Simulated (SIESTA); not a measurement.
**CuO (Tenorite) under changes of volume**

One of the cells (10.135 Å³/atom); the others are scaled copies at fixed shape and fractional positions:

```
CELL_PARAMETERS angstrom
2.34185 -1.71130 0.00000
2.34185 1.71130 0.00000
-0.85003 0.00000 5.05787
ATOMIC_POSITIONS crystal
Cu 0.50000 0.00000 0.50000
Cu 0.00000 0.50000 0.00000
O 0.41840 0.58160 0.75000
O 0.58160 0.41840 0.25000
```

```yaml
Program: SIESTA 5.4.2
Functional: PBEsol
Potentials_or_basis: PseudoDojo 0.4 standard (PBEsol files)
Basis: DZP (energy shift 0.003 Ry; two zetas on semicore shells)
Grid_cutoff: 800 Ry
Energy_shift: 0.003 Ry
k_mesh: 10 × 10 × 5
Occupations: fermi-dirac, width 0.05 eV
Spin: no spin polarisation
```

```csv
volume (Å³/atom),energy over the lowest point (meV/atom),pressure (GPa),largest force (eV/Å)
9.527,16.89,11.1,0.013
9.730,5.86,6.5,0.066
9.932,0.39,2.3,0.140
10.135,0.00,-1.5,0.206
10.338,4.04,-4.8,0.266
10.540,11.97,-7.7,0.323
10.743,?,?,?
```

**Question.** What does the run at 10.743 Å³/atom give?

**Answer.** Energy over the lowest point 23.50 meV/atom; pressure -10.4 GPa; largest force 0.373 eV/Å.

Worked out: A Birch-Murnaghan fit of order 3 (a polynomial in V^(-2/3)) to the other rows has its minimum at 10.05 Å³/atom with B0 = V·E''(V) = 183 GPa and B' = 4.8 at fixed shape and positions, which overstates the stiffness. It gives 23.48 meV/atom at 10.743 Å³/atom, against the run's 23.50, and -dE/dV = -10.4 GPa, against -10.4.

Energies are extrapolated to zero smearing.

Caveats: short orbitals over semicore shells can move pressures by several GPa; the basis of atomic orbitals isn't converged, which shifts pressures, moduli and gaps; the run has no spin polarisation.

Run times: 7 timed runs behind this (PBEsol single point; inputs of 4 atoms) needed 55 to 64 s of wall time each (median 60 s), on one thread of Arm Neoverse V1. Launch command of the longest: `siesta < CuO.fdf > CuO.out 2>&1`. The hosts were shared with other jobs, which can slow a run.
